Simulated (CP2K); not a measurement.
# Te2Mo at PBE/DZVP: moving one setting at a time, part 2 of 2

Aim: start from a run with usual settings and see what each changed setting does to the results.

CP2K 2026.2. The steps go on from the part before.

## Step 6: Change: ELECTRONIC_TEMPERATURE = 3000

run.inp reads:

```
&GLOBAL
 PROJECT run
 RUN_TYPE ENERGY_FORCE
 PRINT_LEVEL LOW
&END GLOBAL
&FORCE_EVAL
 METHOD QS
 STRESS_TENSOR ANALYTICAL
 &DFT
  BASIS_SET_FILE_NAME BASIS_MOLOPT
  POTENTIAL_FILE_NAME GTH_POTENTIALS
  &QS
   EXTRAPOLATION USE_GUESS
  &END QS
  &MGRID
   CUTOFF 350
   REL_CUTOFF 50
  &END MGRID
  &XC
   &XC_FUNCTIONAL PBE
   &END XC_FUNCTIONAL
  &END XC
  &KPOINTS
   SCHEME MONKHORST-PACK 5 5 3
   SYMMETRY F
   FULL_GRID F
  &END KPOINTS
  &SCF
   ADDED_MOS 9
   EPS_SCF 1e-6
   MAX_SCF 80
   &DIAGONALIZATION
   &END DIAGONALIZATION
   &MIXING
    METHOD BROYDEN_MIXING
    ALPHA 0.3
   &END MIXING
   &SMEAR
    METHOD FERMI_DIRAC
    ELECTRONIC_TEMPERATURE [K] 3000
   &END SMEAR
   &PRINT
    &ITERATION_INFO
    &END ITERATION_INFO
   &END PRINT
  &END SCF
  &PRINT
   &BAND_STRUCTURE
    FILE_NAME bands.bs
    ADDED_MOS 6
    &KPOINT_SET
     UNITS B_VECTOR
     SPECIAL_POINT 0.00000000 0.00000000 0.00000000
     NPOINTS 0
    &END KPOINT_SET
    &KPOINT_SET
     UNITS B_VECTOR
     SPECIAL_POINT 0.50000000 0.00000000 0.00000000
     NPOINTS 0
    &END KPOINT_SET
    &KPOINT_SET
     UNITS B_VECTOR
     SPECIAL_POINT 0.33333333 0.33333333 0.00000000
     NPOINTS 0
    &END KPOINT_SET
    &KPOINT_SET
     UNITS B_VECTOR
     SPECIAL_POINT 0.00000000 0.00000000 0.50000000
     NPOINTS 0
    &END KPOINT_SET
    &KPOINT_SET
     UNITS B_VECTOR
     SPECIAL_POINT 0.50000000 0.00000000 0.50000000
     NPOINTS 0
    &END KPOINT_SET
    &KPOINT_SET
     UNITS B_VECTOR
     SPECIAL_POINT 0.33333333 0.33333333 0.50000000
     NPOINTS 0
    &END KPOINT_SET
    &KPOINT_SET
     UNITS B_VECTOR
     SPECIAL_POINT 0.19270800 0.19270800 0.00000000
     NPOINTS 0
    &END KPOINT_SET
   &END BAND_STRUCTURE
  &END PRINT
 &END DFT
 &SUBSYS
  &CELL
   A 3.53712650 0.00000000 0.00000000
   B -1.76856325 3.06324141 0.00000000
   C 0.00000000 -0.00000000 7.82682504
  &END CELL
  &COORD
   SCALED
   Te 0.33333333 0.66666667 0.77051540
   Te 0.33333333 0.66666667 0.22948460
   Mo 0.00000000 -0.00000000 -0.00000000
  &END COORD
  &KIND Te
   BASIS_SET DZVP-MOLOPT-SR-GTH
   POTENTIAL GTH-PBE
  &END KIND
  &KIND Mo
   BASIS_SET DZVP-MOLOPT-SR-GTH
   POTENTIAL GTH-PBE
  &END KIND
 &END SUBSYS
 &PRINT
  &STRESS_TENSOR
  &END STRESS_TENSOR
  &FORCES
  &END FORCES
 &END PRINT
&END FORCE_EVAL
```

Started as:

```
cp2k.psmp -i run.inp
```

What it wrote (excerpt; [...] marks lines left out):

```text
[...]
 CP2K| version string:                                       CP2K version 2026.2
[...]
                             - Atoms:                                          3
[...]
                             - Spherical basis functions:                     52
[...]
 Number of electrons:                                                         26
[...]
     1 NoMix/Diag. 0.30E+00    0.8     0.84880682       -84.9326918842 -8.49E+01
[...]
    15 Broy./Diag. 0.30E+00    1.3     0.00000044       -84.5801890515  8.33E-06
  *** SCF run converged in    15 steps ***
[...]
  Overlap energy of the core charge distribution:               0.00000000008032
  Self energy of the core charge distribution:               -163.90591622339872
  Core Hamiltonian energy:                                     36.31636782658418
  Hartree energy:                                              54.58885456634707
  Exchange-correlation energy:                                -11.57318962057492
  Electronic entropic energy:                                  -0.00630559719370
  Fermi energy:                                                 0.25180051796226
  Total energy:                                               -84.58018905154259
  Total energy (extrapolated to T->0):                        -84.57703625294575
[...]
 ENERGY| Total FORCE_EVAL ( QS ) energy [hartree]            -84.580191360910192
 FORCES| Atomic forces [hartree/bohr]
 FORCES|   Atom     x               y               z               |f|
 FORCES|      1 -2.03782916E-08  1.59141826E-08 -9.39588307E-03   9.39588307E-03
 FORCES|      2 -2.03781981E-08  3.53566493E-09  9.39588330E-03   9.39588330E-03
 FORCES|      3 -2.14732704E-08  1.64792557E-08 -2.27593672E-10   2.70687829E-08
 FORCES| Sum    -6.22297602E-08  3.59291032E-08  7.09426416E-12
 FORCES| Total atomic force                                       7.18571051E-08
 STRESS| Analytical stress tensor [bar]
 STRESS|                        x                   y                   z
 STRESS|      x        3.67311738993E+04   7.04134229932E-01  -1.58526809895E-07
 STRESS|      y        7.04134229932E-01   3.67320310534E+04   4.64617810624E-02
 STRESS|      z       -1.58526809895E-07   4.64617810624E-02   4.18694772204E+04
 STRESS| 1/3 Trace                                             3.84442273910E+04
 STRESS| Determinant                                           5.64907433113E+13
[...]
```

Wall time 24 s (2 threads of AMD EPYC 7B13 (Zen 3), shared host); peak memory 0.32 GiB.

Against the reference run the gap moves by 0.00 eV and the energy by -13.1 meV/atom. At a high electronic temperature the free energy holds a large −TS term.

## Step 7: Change: XC_FUNCTIONAL = PADE

Edit run.inp of step 6 so:

```diff
@@ -19,3 +19,3 @@
   &XC
-   &XC_FUNCTIONAL PBE
+   &XC_FUNCTIONAL PADE
    &END XC_FUNCTIONAL
@@ -39,3 +39,3 @@
     METHOD FERMI_DIRAC
-    ELECTRONIC_TEMPERATURE [K] 3000
+    ELECTRONIC_TEMPERATURE [K] 232
    &END SMEAR
```

Started as:

```
cp2k.psmp -i run.inp
```

What it wrote (excerpt; [...] marks lines left out):

```text
[...]
 CP2K| version string:                                       CP2K version 2026.2
[...]
                             - Atoms:                                          3
[...]
                             - Spherical basis functions:                     52
[...]
 Number of electrons:                                                         26
[...]
     1 NoMix/Diag. 0.30E+00    0.8     0.82064892       -84.7850175154 -8.48E+01
[...]
    15 Broy./Diag. 0.30E+00    1.2     0.00000032       -84.4333919748  6.59E-06
  *** SCF run converged in    15 steps ***
[...]
  Overlap energy of the core charge distribution:               0.00000000008032
  Self energy of the core charge distribution:               -163.90591622339872
  Core Hamiltonian energy:                                     36.10146716323131
  Hartree energy:                                              54.76827821089303
  Exchange-correlation energy:                                -11.39722112563230
  Electronic entropic energy:                                  -0.00000000000001
  Fermi energy:                                                 0.24875205265433
  Total energy:                                               -84.43339197482638
  Total energy (extrapolated to T->0):                        -84.43339197482638
[...]
 ENERGY| Total FORCE_EVAL ( QS ) energy [hartree]            -84.433393492949861
 FORCES| Atomic forces [hartree/bohr]
 FORCES|   Atom     x               y               z               |f|
 FORCES|      1  4.09184366E-09  2.78035143E-09 -3.86698073E-03   3.86698073E-03
 FORCES|      2  4.09190909E-09 -1.36707479E-08  3.86697806E-03   3.86697806E-03
 FORCES|      3 -2.44142628E-08  2.02611240E-08  2.66757429E-09   3.18384253E-08
 FORCES| Sum    -1.62305100E-08  9.37072759E-09 -7.19569436E-13
 FORCES| Total atomic force                                       1.87413978E-08
 STRESS| Analytical stress tensor [bar]
 STRESS|                        x                   y                   z
 STRESS|      x        3.94124993756E+03   8.64705449980E-01  -2.63402159649E-07
 STRESS|      y        8.64705449980E-01   3.94230907236E+03   6.10836739428E-02
 STRESS|      z       -2.63402159649E-07   6.10836739428E-02   1.14151183582E+04
 STRESS| 1/3 Trace                                             6.43289245605E+03
 STRESS| Determinant                                           1.77363824228E+11
[...]
```

Wall time 24 s (2 threads of AMD EPYC 7B13 (Zen 3), shared host); peak memory 0.32 GiB.

Totals of another method or basis aren't compared here.

## Step 8: Change: MAX_SCF = 2

Edit run.inp of step 7 so:

```diff
@@ -19,3 +19,3 @@
   &XC
-   &XC_FUNCTIONAL PADE
+   &XC_FUNCTIONAL PBE
    &END XC_FUNCTIONAL
@@ -30,3 +30,3 @@
    EPS_SCF 1e-6
-   MAX_SCF 80
+   MAX_SCF 2
    &DIAGONALIZATION
```

Started as:

```
cp2k.psmp -i run.inp
```

What it wrote:

```text
[... start of the log left out ...]
  Electronic density on regular grids:        -26.0000000000        0.0000000000
  Core density on regular grids:               25.9999999960       -0.0000000040
  Total charge density on r-space grids:       -0.0000000039
  Total charge density g-space grids:          -0.0000000039

  Overlap energy of the core charge distribution:               0.00000000008032
  Self energy of the core charge distribution:               -163.90591622339872
  Core Hamiltonian energy:                                     34.79443963616250
  Hartree energy:                                              54.43773335575004
  Exchange-correlation energy:                                -11.58479167167148
  Electronic entropic energy:                                  -0.00000000000001
  Fermi energy:                                                 0.23540025281879

  Total energy:                                               -86.25853490307735
  Total energy (extrapolated to T->0):                        -86.25853490307735

 *******************************************************************************
 *   ___                                                                       *
 *  /   \                                                                      *
 * [ABORT]                                                                     *
 *  \___/     SCF run NOT converged. To continue the calculation regardless,   *
 *    |             please set the keyword IGNORE_CONVERGENCE_FAILURE.         *
 *  O/|                                                                        *
 * /| |                                                                        *
 *******************************************************************************

 ===== Routine Calling Stack =====

            4 scf_env_do_scf
            3 qs_energies
            2 qs_forces
            1 CP2K
```

Run time: 4.4 s. Hardware: 2 threads of AMD EPYC 7B13 (Zen 3), shared host; peak memory 0.31 GiB.

The run did not converge: «SCF run NOT converged».

## Step 9: Results

The summary covers parts 1 to 2.

| change | ends | gap (eV) | energy (meV/atom) | pressure (GPa) | time |
| --- | --- | --- | --- | --- | --- |
| none | converged | 1.03 | 0 | 3.6 | 25 s |
| ALPHA = 0.05 | converged | 0.00 | 0.0 | 0.0 | 40 s |
| ELECTRONIC_TEMPERATURE = 50 | converged | 0.00 | 0.0 | 0.0 | 24 s |
| CUTOFF = 200 | converged | 0.00 | -0.1 | 0.0 | 24 s |
| ELECTRONIC_TEMPERATURE = 3000 | converged | 0.00 | -13.1 | +0.3 | 24 s |
| XC_FUNCTIONAL = PADE | converged | -0.05 | – | -2.9 | 24 s |
| MAX_SCF = 2 | not converged | – | – | – | 4.4 s |

The first row holds values, the others changes from it. Keys are the program's: temperature in eV (tblite) or K (CP2K), cutoffs in Ry, CUTOFP in Å. Among the numerical settings, ELECTRONIC_TEMPERATURE = 3000 moves the energy most (-13.1 meV/atom). 1 of the 6 changes gave no result. The changed runs test settings; they are no properties of the crystal.
